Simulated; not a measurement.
# Pd: a single-point run

Wanted: a converged single-point run for Pd, and a check of what comes out.

Method: DFT, PBE, all-electron LAPW, scalar-relativistic.

**1. The structure to begin with**

It takes space group Fm-3m (No. 225, cubic). The conventional cell has a = 3.890 Å, b = 3.890 Å, c = 3.890 Å, α = 90.00°, β = 90.00°, γ = 90.00°. Pd (site symmetry m-3m) has 12 Pd at 2.75 Å in its first shell of neighbours.

As a file:

```cif
data_structure
_symmetry_space_group_name_H-M 'Fm-3m'
_symmetry_Int_Tables_number 225
_cell_length_a 3.8898
_cell_length_b 3.8898
_cell_length_c 3.8898
_cell_angle_alpha 90.000
_cell_angle_beta 90.000
_cell_angle_gamma 90.000
_cell_volume 58.85
loop_
_atom_site_label
_atom_site_type_symbol
_atom_site_symmetry_multiplicity
_atom_site_Wyckoff_symbol
_atom_site_fract_x
_atom_site_fract_y
_atom_site_fract_z
_atom_site_occupancy
Pd1 Pd 4 a 0.00000 0.00000 0.00000 1
```

**2. The run**

Input file input.yaml:

```yaml
crystal:
  lattice:
    - [0.0, 1.9449, 1.9449]
    - [1.9449, 0.0, 1.9449]
    - [1.9449, 1.9449, 0.0]
  atoms:
    - { symbol: Pd, position: [0.0, 0.0, 0.0] }
kpoints:
  mp_grid: { grid: [18, 18, 18] }
scf:
  occupations: { method: fermi_dirac, width: 0.05 }
  mixing: { algorithm: anderson, beta: 0.005, ndim: 1 }
  max_iter: 80
hamiltonian:
  xc: pbe
  pseudopotentials: { kind: all_electron, lapw: { basis_error: 0.00025 } }
output:
  forces: true
  stress: true
  eigenvalues: true
basis:
  ecutwfc: 500
```

Launch:

```bash
> dft run input.yaml --threads 1 --pin off --max-ram 2048MiB --backend cpu --events-out ev --progress --plain --runs-dir out
```

What happens when this is run?

The program finished normally. Convergence says nothing about whether the input makes sense.

In the input, scf.mixing.algorithm is anderson; scf.mixing.beta is 0.005; scf.mixing.ndim is 1. What could go wrong: mixing too weak. The residual crept for many cycles and then fell at once, which so weak a step can't do by itself: the program changed its mixing. Several mixing settings were changed at once, so this run can't tell how much each is to blame.

To check: delete scf.mixing.algorithm, scf.mixing.beta and scf.mixing.ndim (the default then holds).

Of two timed runs behind this, the shorter took 26 s of wall time and the longer 1.9 min, on one thread of Intel Xeon Platinum 8488C (Sapphire Rapids). The hosts were shared, and the program was a development build.
